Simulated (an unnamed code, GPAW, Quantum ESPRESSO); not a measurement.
Cu3Pd: 3 runs at one level of theory

```
CELL_PARAMETERS angstrom
3.69000 0.00000 0.00000
0.00000 3.69000 0.00000
0.00000 0.00000 3.69000
ATOMIC_POSITIONS crystal
Pd 0.00000 0.00000 0.00000
Cu 0.50000 0.50000 0.00000
Cu 0.50000 0.00000 0.50000
Cu 0.00000 0.50000 0.50000
```

Alike in all runs: task band structure; functional PBEsol; k mesh 7 × 7 × 7; occupations fermi-dirac, width 0.05 eV; no spin polarisation; no spin-orbit coupling. Pressure is positive in compression and, in plane waves, holds the error of the finite cutoff.

| program and potentials | plane-wave cutoff (eV) | notes | pressure (GPa) |
| --- | --- | --- | --- |
| unnamed code, all-electron LAPW, scalar-relativistic | - | - | -4.65 |
| Quantum ESPRESSO, GBRV 1.5 PBEsol | 762 | 18.25 valence electrons an atom on average | -4.49 |
| GPAW, PAW data sets generated for this functional | 600 | 12.25 valence electrons an atom on average; this data set often lies off other programs | -3.20 |

The pressure spans -4.65 (unnamed code, all-electron LAPW, scalar-relativistic) to -3.20 GPa (GPAW, PAW data sets generated for this functional), with all-electron results at -4.65.

The functional is the same throughout but for its coding, so the spread measures potentials, basis and numerics; runs on potential files found faulty are left out.

Wall-clock times with 4 atoms in the input: PBEsol band structure in the unnamed code, 13 s on 2 threads of Arm Neoverse V2. The hosts were shared, so the times are rough. The unnamed code was a development build. The version of Quantum ESPRESSO was 7.5.
